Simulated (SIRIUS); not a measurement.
**AlAs under changes of volume**

One of the cells (22.813 Å³/atom); the others are scaled copies at fixed shape and fractional positions:

```
As Al
1.0
     4.00239    0.00000    0.00000
    -2.00120    3.46617    0.00000
     0.00000    0.00000    6.57780
As Al
2 2
Direct
  0.66667 0.33333 0.87532
  0.33333 0.66667 0.37532
  0.66667 0.33333 0.50068
  0.33333 0.66667 0.00068
```

Measurements of this composition are mostly on another form, of space group No. 216.

| Property | Result |
| --- | --- |
| Program | SIRIUS 7.12.0 |
| Functional | PBEsol |
| Potentials or basis | all-electron FP-LAPW |
| Cutoff | 184 eV |
| Basis | apw+lo standard |
| k mesh | 8 × 8 × 4 |
| Occupations | fermi-dirac, width 0.05 eV |
| Spin | no spin polarisation |

```csv
volume (Å³/atom),energy over the lowest point (meV/atom),gap on the mesh (eV)
21.445,20.87,1.62
21.901,9.07,1.64
22.357,2.19,1.65
22.813,0.00,1.66
23.270,?,?
23.726,7.45,1.60
24.182,16.35,1.49
```

Task: What does the run at 23.270 Å³/atom give?

Result: Energy over the lowest point 1.87 meV/atom; gap on the mesh 1.66 eV.

Worked out: A Birch-Murnaghan fit of order 3 (a polynomial in V^(-2/3)) to the other rows has its minimum at 22.83 Å³/atom with B0 = V·E''(V) = 72 GPa and B' = 4.2 at fixed shape and positions, which overstates the stiffness. It gives 1.86 meV/atom at 23.270 Å³/atom, against the run's 1.87. A parabola through the other rows of the gap, of slope -2.05 eV per unit of ln V there, gives 1.63 eV, against the run's 1.66.

Energies are extrapolated to zero smearing.

A mesh can miss the band edges. Spin-orbit coupling on As is left out.

Time and hardware: 7 timed runs behind this (PBEsol equation of state; inputs of 4 atoms) took 2.6 to 3.1 min of wall time each (median 2.8 min), on one thread of Arm Neoverse V2. The hosts were shared with other jobs, which can slow a run.
